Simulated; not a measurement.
# Bands of Na2S

```
Na S
1.0
     4.42690    0.00000    0.00000
    -2.21345    3.83381    0.00000
     0.00000    0.00000    5.81500
Na S
4 2
Direct
  0.00000 0.00000 0.00000
  0.00000 0.00000 0.50000
  0.33333 0.66667 0.75000
  0.66667 0.33333 0.25000
  0.33333 0.66667 0.25000
  0.66667 0.33333 0.75000
```

Atoms are numbered in the order listed.

The geometry is COD entry 2106221, unchecked; take it as a test cell.

All numbers below come from DFT, PBE, all-electron LAPW, scalar-relativistic.

The runs use a Γ-centred 7×7×5 k mesh, Fermi–Dirac smearing of 0.03 eV, basis error target 0.5 meV/atom, no spin polarisation.

Points in fractions of the reciprocal vectors of this cell: Γ (0, 0, 0), M (0.5, 0, 0), K (0.333, 0.333, 0), A (0, 0, 0.5), L (0.5, 0, 0.5), H (0.333, 0.333, 0.5). The path joins them by straight lines in the order Γ–M–K–Γ–A–L–H–A–L; legs that retrace an earlier one aren't tabulated. Energies are in eV from the top of the valence band.

Metal or insulator at this level of theory?

An insulator or semiconductor: gap 2.48 eV, direct at Γ.

Tabulate bands 30 to 35, counted from the lowest band of the run, along the path.


| k (1/Å) | point | band 30 | band 31 | band 32 | band 33 | band 34 | band 35 |
| --- | --- | --- | --- | --- | --- | --- | --- |
| 0.00 | Γ | -0.99 | -0.99 | 0.00 | 2.48 | 4.05 | 6.38 |
| 0.20 |  | -1.33 | -0.97 | -0.13 | 3.02 | 4.40 | 5.90 |
| 0.41 |  | -1.81 | -0.95 | -0.47 | 3.91 | 4.79 | 5.91 |
| 0.61 |  | -1.99 | -0.96 | -0.93 | 3.97 | 4.90 | 5.78 |
| 0.82 | M | -2.03 | -1.23 | -0.96 | 3.83 | 4.93 | 5.54 |
| 0.94 |  | -2.00 | -1.25 | -1.04 | 3.99 | 5.10 | 5.25 |
| 1.06 |  | -1.92 | -1.31 | -1.21 | 4.38 | 4.86 | 5.57 |
| 1.17 |  | -1.79 | -1.43 | -1.39 | 4.59 | 4.82 | 6.20 |
| 1.29 | K | -1.61 | -1.61 | -1.46 | 4.49 | 5.00 | 6.64 |
| 1.53 |  | -1.94 | -1.30 | -1.13 | 4.74 | 4.85 | 6.04 |
| 1.77 |  | -1.63 | -1.08 | -0.60 | 4.28 | 5.37 | 5.45 |
| 2.00 |  | -1.36 | -0.99 | -0.17 | 3.17 | 4.51 | 5.79 |
| 2.24 | Γ | -0.99 | -0.99 | 0.00 | 2.48 | 4.05 | 6.38 |
| 2.37 |  | -1.02 | -1.02 | -0.24 | 2.70 | 4.08 | 6.23 |
| 2.51 |  | -1.09 | -1.09 | -0.77 | 3.17 | 4.15 | 6.04 |
| 2.64 |  | -1.37 | -1.20 | -1.20 | 3.65 | 4.17 | 5.98 |
| 2.78 | A | -1.32 | -1.32 | -1.32 | 4.01 | 4.01 | 6.08 |
| 2.98 |  | -1.36 | -1.19 | -1.19 | 4.18 | 4.18 | 6.09 |
| 3.19 |  | -1.45 | -1.05 | -1.05 | 4.32 | 4.32 | 6.59 |
| 3.39 |  | -1.54 | -0.99 | -0.99 | 4.29 | 4.29 | 6.60 |
| 3.60 | L | -1.57 | -0.97 | -0.97 | 4.28 | 4.28 | 6.38 |
| 3.72 |  | -1.73 | -0.87 | -0.87 | 4.41 | 4.41 | 6.39 |
| 3.84 |  | -2.04 | -0.74 | -0.74 | 4.75 | 4.75 | 6.33 |
| 3.95 |  | -2.33 | -0.65 | -0.65 | 5.19 | 5.19 | 6.09 |
| 4.07 | H | -2.47 | -0.62 | -0.62 | 5.49 | 5.49 | 5.84 |
| 4.31 |  | -2.12 | -0.71 | -0.71 | 4.92 | 4.92 | 6.37 |
| 4.54 |  | -1.66 | -0.92 | -0.92 | 4.50 | 4.50 | 6.48 |
| 4.78 |  | -1.39 | -1.15 | -1.15 | 4.23 | 4.23 | 6.08 |
| 5.02 | A | -1.32 | -1.32 | -1.32 | 4.01 | 4.01 | 6.08 |

Kohn–Sham gaps of semilocal functionals usually fall short of measured ones.

Timing: the run behind this (6 atoms in its input) took 18 s of wall time on 2 threads (processor not recorded). The program was a development build.
